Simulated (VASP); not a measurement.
**MgSe in VASP 6.6.1, single-point calculation**

INCAR

```
LWAVE = .FALSE.
PREC = Accurate
SIGMA = 0.02
GGA = PE
LREAL = .FALSE.
LASPH = .TRUE.
ISMEAR = -1
ENCUT = 520
IBRION = -1
EDIFF = 1E-7
NELM = 61
ALGO = Normal
LCHARG = .FALSE.
ISIF = 2
NBANDS = 11
NSW = 0
```

KPOINTS

```
KPOINTS created by Atomic Simulation Environment
0
Gamma
4 4 4
0 0 0
```

POSCAR

```
Mg Se
 1.0000000000000000
     0.0000000000000000    2.9735406499999999    2.9735406499999999
     3.0291458600999999    0.0000000000000000    2.9735406499999999
     3.0291458600999999    2.9735406499999999    0.0000000000000000
 Mg  Se
   1   1
Cartesian
  0.0000000000000000  0.0000000000000000  0.0000000000000000
  1.5145729300499999  1.4867703249999999  1.4867703249999999
```

The recommended PBE PAW datasets give the neutral cell 8 valence electrons.

Command

```
mpirun -np 1 vasp_std
```

Problem. How does this run end, and what does it give?

Solution. It converged. Results: gap between bands v and c on the k mesh 2.53 eV; least direct gap on the k mesh 2.53 eV; pressure 0.3 GPa. Band v is the last that the valence electrons fill when counted band by band, and c is the next.

OSZICAR

```
N       E                     dE             d eps       ncg     rms          rms(c)
DAV:   1     0.268260275074E+02    0.26826E+02   -0.34404E+03   286   0.570E+02
DAV:   2    -0.564648786012E+01   -0.32473E+02   -0.30642E+02   350   0.956E+01
DAV:   3    -0.784789202985E+01   -0.22014E+01   -0.21979E+01   353   0.269E+01
DAV:   4    -0.786325705438E+01   -0.15365E-01   -0.15364E-01   340   0.272E+00
DAV:   5    -0.786339403729E+01   -0.13698E-03   -0.13698E-03   355   0.258E-01    0.298E+00
DAV:   6    -0.752806909875E+01    0.33532E+00   -0.69162E-01   313   0.296E+00    0.180E+00
DAV:   7    -0.749227938114E+01    0.35790E-01   -0.26454E-01   319   0.197E+00    0.102E+00
DAV:   8    -0.749821359128E+01   -0.59342E-02   -0.15386E-02   334   0.651E-01    0.378E-01
DAV:   9    -0.749793642236E+01    0.27717E-03   -0.57944E-04   340   0.116E-01    0.199E-01
DAV:  10    -0.749805564888E+01   -0.11923E-03   -0.58012E-04   331   0.101E-01    0.304E-02
DAV:  11    -0.749806717991E+01   -0.11531E-04   -0.61409E-05   337   0.310E-02    0.302E-02
DAV:  12    -0.749806885322E+01   -0.16733E-05   -0.98020E-06   355   0.132E-02    0.287E-03
DAV:  13    -0.749806890633E+01   -0.53103E-07   -0.16579E-07   343   0.216E-03
   1 F= -.74980689E+01 E0= -.74980689E+01  d E =-.142840E-10
```

These settings aren't sound, so the numbers aren't properties of the crystal.

On sound settings PBE gives a gap of 2.54 eV on its mesh and a pressure of 0.2 GPa for the intended cell.

Cost: the VASP run behind this (2 atoms in its input) needed 8.5 s of wall time on one MPI rank of Intel Xeon Platinum 8488C. The host was shared with other jobs.
